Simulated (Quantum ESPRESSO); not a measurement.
A calculation with Quantum ESPRESSO 7.5 of MgSe (ASE script, structure from a POSCAR):

run.py

```python
import numpy as np
from ase.calculators.espresso import Espresso, EspressoProfile
from ase.io import read

atoms = read('POSCAR')

input_data = {
    'control': {'calculation': 'scf', 'prefix': 'pwscf', 'outdir': './tmp', 'tprnfor': True, 'tstress': True, 'disk_io': 'nowf'},
    'system': {'ecutwfc': 55.0, 'ecutrho': 440.0, 'nbnd': 14, 'occupations': 'smearing', 'smearing': 'fd', 'degauss': 0.00367493},
    'electrons': {'conv_thr': 8e-10, 'electron_maxstep': 120, 'mixing_beta': 0.5},
}
pseudopotentials = {'Se': 'Se_pbe_v1.uspp.F.UPF', 'Mg': 'Mg.pbe-n-kjpaw_psl.0.3.0.UPF'}
profile = EspressoProfile(command='pw.x', pseudo_dir='pseudo')
dft = Espresso(profile=profile, input_data=input_data, pseudopotentials=pseudopotentials, kpts=(7, 7, 4), koffset=(0, 0, 0))
atoms.calc = dft

print(f'energy {atoms.get_potential_energy():.8f} eV')
print('forces (eV/A)')
print(np.round(atoms.get_forces(), 6))
print('stress (eV/A^3, Voigt)')
print(np.round(atoms.get_stress(), 8))
print(f'Fermi level {dft.get_fermi_level():.4f} eV')
```

File POSCAR:

```
MgSe
1.0
    4.2214672133      0.0000000000      0.0000000000
   -2.1107336067      3.6558978480      0.0000000000
    0.0000000000      0.0000000000      6.8167178300
Se Mg
2 2
Direct
    0.3333333333      0.6666666667      0.3766877600
    0.6666666667      0.3333333333      0.8766877600
    0.3333333333      0.6666666667      0.9983122400
    0.6666666667      0.3333333333      0.4983122400
```

Potentials or basis: SSSP 1.3 efficiency PBE.

The run is started by

```sh
$ OMP_NUM_THREADS=1 python run.py
```

The cell comes from a database or a generator and needn't be the stable form of this composition.

Question: Write the same calculation in another form: native input, structure typed inline.

Answer: As run:

The input pw.in:

```
&CONTROL
  calculation = 'scf'
  prefix = 'pwscf'
  outdir = './tmp'
  pseudo_dir = './pseudo'
  tprnfor = .true.
  tstress = .true.
  disk_io = 'low'
/
&SYSTEM
  ibrav = 0
  nat = 4
  ntyp = 2
  ecutwfc = 55
  ecutrho = 440
  nbnd = 14
  occupations = 'smearing'
  smearing = 'fd'
  degauss = 0.00367493
/
&ELECTRONS
  conv_thr = 8d-10
  electron_maxstep = 120
  mixing_beta = 0.5
/
ATOMIC_SPECIES
Se    78.9710 Se_pbe_v1.uspp.F.UPF
Mg    24.3050 Mg.pbe-n-kjpaw_psl.0.3.0.UPF
CELL_PARAMETERS angstrom
   4.2214672133    0.0000000000    0.0000000000
  -2.1107336067    3.6558978480    0.0000000000
   0.0000000000    0.0000000000    6.8167178300
ATOMIC_POSITIONS crystal
Se     0.3333333333    0.6666666667    0.3766877600
Se     0.6666666667    0.3333333333    0.8766877600
Mg     0.3333333333    0.6666666667    0.9983122400
Mg     0.6666666667    0.3333333333    0.4983122400
K_POINTS automatic
7 7 4 0 0 0
```

pp_density.in

```
&INPUTPP
  prefix = 'pwscf'
  outdir = './tmp'
  filplot = 'density.dat'
  plot_num = 0
/
&PLOT
  nfile = 1
  filepp(1) = 'density.dat'
  iflag = 3
  output_format = 6
  fileout = 'density.cube'
/
```

Contents of pp_potential.in:

```
&INPUTPP
  prefix = 'pwscf'
  outdir = './tmp'
  filplot = 'potential.dat'
  plot_num = 11
/
&PLOT
  nfile = 1
  filepp(1) = 'potential.dat'
  iflag = 3
  output_format = 6
  fileout = 'potential.cube'
/
```

Potentials or basis: SSSP 1.3 efficiency PBE.

Launch:

```console
$ OMP_NUM_THREADS=1 pw.x -in pw.in > pw.out
$ OMP_NUM_THREADS=1 pp.x -in pp_density.in > pp_density.out
$ OMP_NUM_THREADS=1 pp.x -in pp_potential.in > pp_potential.out
```

Both were run:

|  | ASE script, structure from a POSCAR | native input, structure typed inline |
| --- | --- | --- |
| Pressure | 1.0 GPa | 1.0 GPa |
| Largest force | 0.011 eV/Å | 0.011 eV/Å |
| Band gap on the k mesh | 2.66 eV, direct | 2.66 eV, direct |

Keys that steer only the numerical path or the files written may differ.

Run times: of two timed runs behind this (PBE single point; inputs of 4 atoms), the shorter took 45 s of wall time and the longer 47 s, on one thread of Arm Neoverse V1. The hosts were shared, so the times are rough.
